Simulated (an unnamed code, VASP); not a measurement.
# One calculation of Ti2C, two programs

```
CELL_PARAMETERS angstrom
1.50925 0.87136 4.71550
-1.50925 0.87136 4.71550
0.00000 -1.74273 4.71550
ATOMIC_POSITIONS crystal
Ti 0.75450 0.75450 0.75450
Ti 0.24550 0.24550 0.24550
C 0.50000 0.50000 0.50000
```

Change from the starting cell: volume scaled by 0.94.

Alike in both runs: task single point; functional PBE; k mesh 10 × 10 × 10; occupations fermi-dirac, width 0.05 eV; no spin polarisation.

|  | VASP | unnamed code |
| --- | --- | --- |
| version | VASP 6.6.1 | unnamed code |
| potentials or method | VASP PAW PBE potentials, release 64 (Ti_sv, C) | unnamed-code PAW |
| plane-wave cutoff (eV) | 520 | 420 |
| valence electrons in the cell | 28 | 28 |

The unnamed code gave:

- gap on the k mesh at the Fermi level (eV): none
- pressure (GPa): 13.6
- largest component of the traceless stress (GPa): 0.12
- rms of the force components (eV/Å): 0.347

Estimate VASP's values.

gap on the k mesh at the Fermi level (eV): none; pressure (GPa): 13.7; largest component of the traceless stress (GPa): 0.16; rms of the force components (eV/Å): 0.362.

Atom by atom the forces differ by 0.015 eV/Å (rms over components). A gap of «none» marks a metal or a gap that the smearing closes.

Run times:

- unnamed code: 1.8 s of wall time on 2 threads of an Arm Neoverse V2, started by `dft run input.yaml --threads 2 --pin off --max-ram 5120MiB --backend cpu --events-out ev --progress --plain --runs-dir out`.

Each run was timed once on a shared host, so it is rough. A time includes anything else that the run computed. The unnamed code was a development build.
